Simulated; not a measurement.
# SnSe (Pnma): an equation of state far from equilibrium

An exercise on one series of results from a longer session: the logs are not shown, and one member is left open.

The COD entry's cell or inner coordinates are ideal or old and differ from later refinements, so a difference from it is no clean test against experiment.

Computed with an electronic-structure code (DFT r²SCAN, scalar-relativistic, plane waves, PAW, unless a step's input says otherwise).

The runs add the D3(BJ) dispersion term to the functional named.

### The structure to begin with

The structure is orthorhombic, space group Pnma (No. 62). Conventional cell: a = 11.523 Å, b = 4.113 Å, c = 4.598 Å, α = 90.00°, β = 90.00°, γ = 90.00°. Around Sn (site symmetry m) lie 3 Se at 2.76 to 2.77 Å. Se (site symmetry m) has 3 Sn at 2.76 to 2.77 Å as nearest neighbours.

Structure file:

```xyz
8
Lattice="11.5233 0.0000 0.0000 0.0000 4.1133 0.0000 0.0000 0.0000 4.5983" Properties=species:S:1:pos:R:3 pbc="T T T"
Sn    1.3587    1.0283    0.5412
Sn    4.4029    3.0850    2.8404
Sn    7.1203    1.0283    1.7579
Sn   10.1646    3.0850    4.0571
Se    4.0725    1.0283    0.0620
Se    1.6891    3.0850    2.3612
Se    9.8341    1.0283    2.2372
Se    7.4508    3.0850    4.5364
```

This cell comes from an earlier session at r²SCAN: 27.245 Å³/atom at 0.00 GPa, on a 4×8×6 mesh.

The first run:

Contents of input.yaml:

```yaml
crystal:
  lattice:
    - [11.3675362146, 0.0, 0.0]
    - [0.0, 4.0577376544, 0.0]
    - [0.0, 0.0, 4.5362024554]
  atoms:
    - { symbol: Sn, position: [0.1179098946, 0.25, 0.1177042693] }
    - { symbol: Sn, position: [0.3820901054, 0.75, 0.6177042693] }
    - { symbol: Sn, position: [0.6179098946, 0.25, 0.3822957307] }
    - { symbol: Sn, position: [0.8820901054, 0.75, 0.8822957307] }
    - { symbol: Se, position: [0.3534145649, 0.25, 0.0134790129] }
    - { symbol: Se, position: [0.1465854351, 0.75, 0.5134790129] }
    - { symbol: Se, position: [0.8534145649, 0.25, 0.4865209871] }
    - { symbol: Se, position: [0.6465854351, 0.75, 0.9865209871] }
basis:
  ecutwfc: 500
  ecutrho_ratio: 4
kpoints:
  mp_grid: { grid: [4, 8, 6] }
hamiltonian:
  xc: r2scan
  dispersion: d3bj
scf:
  occupations: { method: gaussian, width: 0.05 }
output:
  forces: true
  stress: true
  eigenvalues: true
relax:
  f_tol: 0.01
  max_steps: 40
  cell: { stress_tol: 0.1, fix: [volume] }
```

The run is started by

```console
$ dft run input.yaml --threads 4 --pin off --max-ram 10240MiB --backend cpu --events-out ev --progress --plain --runs-dir out
```

Among the steps run: Volume × 0.96; Volume × 1.04; Volume × 0.92; Volume × 0.88; Volume × 0.84; Volume × 0.8; Volume × 0.76; Volume × 0.72.

One table of the session follows, with a row left open; its other results are not shown here.

It belongs to the step «The curve». 

```
volume (Å³/atom)  energy above the lowest (meV/atom)  pressure (GPa)  gap on the mesh (eV)
          19.616                               412.3            25.6                  0.00
          20.706                               265.2            18.0                  0.00
          21.796                               162.8            12.3                  0.00
          22.886                                92.9             8.4                  0.00
          23.975                                   ?               ?                     ?
          25.065                                18.1             3.0                  0.64
          26.155                                 3.9             1.3                  0.89
          27.245                                 0.0             0.0                  1.00
          28.334                                 2.7            -0.6                  1.07
```

**Question.** Estimate the row for volume (Å³/atom) = 23.975.

Worked estimate for «energy above the lowest (meV/atom)». A straight line through the neighbours (22.886, 92.9) and (25.065, 18.1) gives 92.9 + (18.1 − 92.9) × (23.975 − 22.886) / (25.065 − 22.886) = 55.5; a parabola fitted to 4 rows on both sides gives 46.2.

The run gave: energy above the lowest (meV/atom): 46.3; pressure (GPa): 5.3; gap on the mesh (eV): 0.37. In «energy above the lowest (meV/atom)» the line misses by +9.2 and the parabola by -0.1.

Caveats from the session: The k mesh is not the same at all volumes. Other structures may be lower in enthalpy at these pressures. Warnings in the runs' records: dispersion damping borrowed.

Run times: 9 of the runs behind this (r2SCAN+D3(BJ) fixed-volume relaxation; inputs of 8 atoms) took 4.8 to 11 min of wall time each (median 7.2 min), on 4 threads of Arm Neoverse N1. The hosts were shared, so the times are rough. The program was a development build.
